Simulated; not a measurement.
## LaP: the effect of functional

The system is LaP.

```
La P
1.0
     0.00000    3.01250    3.01250
     3.01250    0.00000    3.01250
     3.01250    3.01250    0.00000
La P
1 1
Direct
  0.00000 0.00000 0.00000
  0.50000 0.50000 0.50000
```

Alike in all runs:

| Item | Value |
| --- | --- |
| Program | unnamed code |
| Task | band structure |
| Potentials or basis | built-in PAW |
| Cutoff | 420 eV (not typed: the program's choice for these potentials) |
| k mesh | 8 × 8 × 8 |
| Occupations | fermi-dirac, width 0.05 eV |
| Spin | no spin polarisation |

```tsv
functional	pressure (GPa)
LDA	-3.2
PBEsol	?
RPBE	2.8
revPBE	2.3
BLYP	4.9
```

Q: What does the run with functional PBEsol give?

A: Pressure -1.7 GPa.

Caveats: the PAW data sets come from PBE, with cores solved anew for the run's functional, which leaves a small shift of forces and pressure.

Runs at the PBE level aren't shown here.

Timing: 5 timed runs behind this (inputs of 2 atoms) took 1.5 to 2 s of wall time each (median 1.5 s), on 2 threads of Arm Neoverse V2. The hosts were shared, so the times are rough. The program was a development build.
